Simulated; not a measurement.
**MgPd: the effect of target pressure**

The system is MgPd.

```
Pd Mg
1.0
     3.16000    0.00000    0.00000
     0.00000    3.16000    0.00000
     0.00000    0.00000    3.16000
Pd Mg
1 1
Direct
  0.50000 0.50000 0.50000
  0.00000 0.00000 0.00000
```

Alike in all runs:

```yaml
Program: an electronic-structure code
Task: relaxation of cell and atoms
Functional: PBE
Potentials_or_basis: built-in PAW
Cutoff: "420 eV (not typed: the program's choice for these potentials)"
k_mesh: 8 × 8 × 8
Occupations: fermi-dirac, width 0.05 eV
Spin: no spin polarisation
```

Each run relaxes the cell or the atoms first.

Question: One run gave: relaxed volume 16.23 Å³/atom. Which target pressure did it use?
A. 5 GPa
B. 20 GPa
C. 10 GPa
D. 30 GPa
E. 0 GPa

Answer: E.

| target pressure | relaxed volume (Å³/atom) |
| --- | --- |
| 0 GPa | 16.23 |
| 2 GPa | 15.89 |
| 5 GPa | 15.46 |
| 10 GPa | 14.85 |
| 20 GPa | 13.94 |
| 30 GPa | 13.24 |

Caveats: the plane-wave basis is chosen anew once the cell has moved, so the energies of steps on either side of that aren't comparable; the volume moved by over 15 % (some runs).

Cost: 6 timed runs behind this (PBE cell relaxation; inputs of 2 atoms) took 2.4 to 3.3 s of wall time each (median 2.7 s), on 2 threads of Arm Neoverse V2. The hosts were shared, so the times are rough. The program was a development build.
